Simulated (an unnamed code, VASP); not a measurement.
**MnSb, level by level in two programs**

```xyz
4
Lattice="4.1221 0.0000 0.0000 -2.0611 3.5699 0.0000 0.0000 0.0000 5.7412" Properties=species:S:1:pos:R:3 pbc="T T T"
Sb    2.0611    1.1900    4.3059
Sb    0.0000    2.3799    1.4353
Mn    0.0000    0.0000    2.8706
Mn    0.0000    0.0000    0.0000
```

Change from the starting cell: volume scaled by 0.98.

Single points on this cell with VASP 6.6.1 and the unnamed code. Each row is one pair of runs. Alike in all rows: spin: collinear, ferromagnetic start; k mesh: 7 × 7 × 5; smearing: fermi-dirac, width 0.05 eV; VASP's potentials, cutoff: VASP PAW PBE potentials, release 64 (Sb, Mn_pv), 520 eV.

```tsv
level	unnamed code's potentials, cutoff	gap on the k mesh at the Fermi level (eV), VASP	gap on the k mesh at the Fermi level (eV), the unnamed code	pressure (GPa), VASP	pressure (GPa), the unnamed code	largest component of the traceless stress (GPa), VASP	largest component of the traceless stress (GPa), the unnamed code
PBE	PseudoDojo standard (PBE files), 1306 eV	none	?	-2.3	?	0.81	?
PBE	unnamed-code PAW, 420 eV	none	none	-2.3	-2.2	0.81	0.81
PBE	JTH PAW, 1950 eV	none	none	-2.3	-2.2	0.81	0.78
```

Fill in what the unnamed code gave in row 1.

gap on the k mesh at the Fermi level (eV): none; pressure (GPa): -1.3; largest component of the traceless stress (GPa): 0.70.

A gap of «none» marks a metal or a gap that the smearing closes.

Caveats: only a ferromagnetic start was run, and an antiferromagnetic order may lie lower in energy (some rows).

Wall times: PBE single point in the unnamed code (3 runs), 19 to 37 s each on 1 to 2 threads. They ran on various Arm Neoverse and Intel Xeon processors. The hosts were shared, and the unnamed code was a development build.
